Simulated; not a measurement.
The system is TePtSe.

```xyz
3
Lattice="3.9077 0.0000 0.0000 -1.9538 3.3841 0.0000 0.0000 0.0000 5.3424" Properties=species:S:1:pos:R:3 pbc="T T T"
Pt    0.0000    2.2561    5.3023
Te    0.0000    0.0000    1.3496
Se    1.9538    1.1280    4.0330
```

The cell comes from a database or a generator and needn't be the stable form of this composition.

| Item | Value |
| --- | --- |
| Program | unnamed code |
| Task | relaxation of cell and atoms |
| Functional | LDA |
| Potentials or basis | built-in PAW |
| Cutoff | 420 eV (not typed: the program's choice for these potentials) |
| k mesh | 8 × 8 × 5 |
| Occupations | fermi-dirac, width 0.05 eV |
| Spin | no spin polarisation |

At the start: volume 23.55 Å³/atom.

Problem. Where does the relaxation end?

Solution. It ends after 8 steps and the volume is 21.33 Å³/atom (-9.4 %); space group P3m1 (No. 156, to 0.05 Å).

Step by step:
| step | energy change (eV) | largest force (eV/Å) | volume (Å³) |
| --- | --- | --- | --- |
| 1 | 0.0000 | 0.2322 | 70.65 |
| 2 | -0.0523 | 0.5084 | 63.59 |
| 3 | -0.0993 | 0.0633 | 64.53 |
| 4 | -0.1056 | 0.0205 | 63.57 |
| 5 | -0.1059 | 0.0413 | 64.15 |
| 6 | -0.1061 | 0.0446 | 64.00 |
| 7 | -0.1062 | 0.0008 | 63.98 |
| 8 | -0.1047 | 0.0007 | 63.98 |

Final structure:
```cif
data_structure
_symmetry_space_group_name_H-M 'P 1'
_symmetry_Int_Tables_number 1
_cell_length_a 3.8892
_cell_length_b 3.8892
_cell_length_c 4.8846
_cell_angle_alpha 90.000
_cell_angle_beta 90.000
_cell_angle_gamma 120.000
_cell_volume 63.98
loop_
_atom_site_label
_atom_site_type_symbol
_atom_site_fract_x
_atom_site_fract_y
_atom_site_fract_z
_atom_site_occupancy
Pt1 Pt 0.33333 0.66667 0.99042 1
Te1 Te 0.00000 0.00000 0.27158 1
Se1 Se 0.66667 0.33333 0.73801 1
```

Caveat: the plane-wave basis is chosen anew once the cell has moved, so the energies of steps on either side of that aren't comparable; the PAW data sets come from PBE, with cores solved anew for the run's functional, which leaves a small shift of forces and pressure.

Cost: the LDA cell relaxation behind this (3 atoms in its input) took 31 s on 2 threads of Arm Neoverse V2, with a peak memory of 0.39 GiB. Launch command: `dft run input.yaml --threads 2 --pin off --max-ram 5632MiB --backend cpu --events-out ev --progress --plain --runs-dir out`. The host was shared with other jobs. The program was a development build.
